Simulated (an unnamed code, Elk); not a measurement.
Deep levels in TlBr

```xyz
2
Lattice="3.9700 0.0000 0.0000 0.0000 3.9700 0.0000 0.0000 0.0000 3.9700" Properties=species:S:1:pos:R:3 pbc="T T T"
Tl    0.0000    0.0000    0.0000
Br    1.9850    1.9850    1.9850
```

Atom numbers follow the list: Tl1, Br2.

The cell is COD entry 9008793, as deposited and not checked against the literature; nothing was relaxed. It is an old determination, and later ones may differ.

The calculation used DFT, PBE, all-electron APW+lo, Dirac cores, scalar-relativistic bands in Elk 11.2.3 with local patches.

Settings: a Γ-centred 6×6×6 k mesh, Fermi–Dirac smearing of 0.0136 eV, R·Kmax = 8 on the mean sphere radius, lmax = 10, no spin polarisation; the unnamed code's LAPW agrees with Elk's plain run of this crystal within 0.15 eV in the gap (where the two part, Elk's levels and gaps are left out).

Levels are Kohn–Sham eigenvalues in eV below the valence-band top. Cores are solved by the Dirac equation on point nuclei, without Breit or QED terms; the bands are scalar-relativistic. These are initial-state values: measured binding energies are usually larger (except deep s levels of the heaviest atoms), while splittings and shifts carry over better.

Tl1 (sphere radius 2.80 bohr, 79.40 e inside): 1s 85486.9, 2s 15203.7, 2p1/2 14591.4, 2p3/2 12525.3, 3s 3624.8, 3p1/2 3349.3, 3p3/2 2889.9, 3d3/2 2436.4, 3d5/2 2338.4, 4s 805.08, 4p1/2 686.46, 4p3/2 574.77, 4d3/2 381.50, 4d5/2 360.67, 4f5/2 111.19, 4f7/2 106.59, 5s 125.32
Br2 (sphere radius 2.40 bohr, 33.47 e inside): 1s 13306.4, 2s 1725.11, 2p1/2 1552.74, 2p3/2 1505.24, 3s 230.77, 3p1/2 170.84, 3p3/2 164.00

**Question.** What are the spin–orbit splittings of the core shells of Tl1?

**Answer.** 2p 2066.1 eV, 3p 459.4 eV, 3d 98.0 eV, 4p 111.7 eV, 4d 20.8 eV, 4f 4.6 eV.

Shifts from these values (positive: deeper below the valence-band top) under changes of the run:

```json
{"change": "volume scaled by 0.98", "Tl1 1s (eV)": "+0.03", "Tl1 5s (eV)": "+0.03", "Br2 1s (eV)": "+0.08", "Br2 3p3/2 (eV)": "+0.09"}
{"change": "volume scaled by 1.02", "Tl1 1s (eV)": "-0.03", "Tl1 5s (eV)": "-0.03", "Br2 1s (eV)": "-0.08", "Br2 3p3/2 (eV)": "-0.08"}
{"change": "functional AM05", "Tl1 1s (eV)": "-63.31", "Tl1 5s (eV)": "+0.08", "Br2 1s (eV)": "?", "Br2 3p3/2 (eV)": "-0.33"}
{"change": "functional LDA", "Tl1 1s (eV)": "-67.70", "Tl1 5s (eV)": "+0.10", "Br2 1s (eV)": "-22.27", "Br2 3p3/2 (eV)": "?"}
{"change": "volume scaled by 1.04", "Tl1 1s (eV)": "-0.05", "Tl1 5s (eV)": "-0.06", "Br2 1s (eV)": "-0.16", "Br2 3p3/2 (eV)": "-0.16"}
{"change": "volume scaled by 0.96", "Tl1 1s (eV)": "+0.07", "Tl1 5s (eV)": "+0.07", "Br2 1s (eV)": "+0.17", "Br2 3p3/2 (eV)": "+0.18"}
```

**Question.** Give the missing entry: row "functional LDA", column "Br2 3p3/2 (eV)".

**Answer.** -0.39.

**Question.** Give the missing entry: row "functional AM05", column "Br2 1s (eV)".

**Answer.** -20.58.

Wall-clock times with 2 atoms in the input: unnamed code, 15 s, on one thread of Arm Neoverse V2 (where recorded). The unnamed code was a development build.
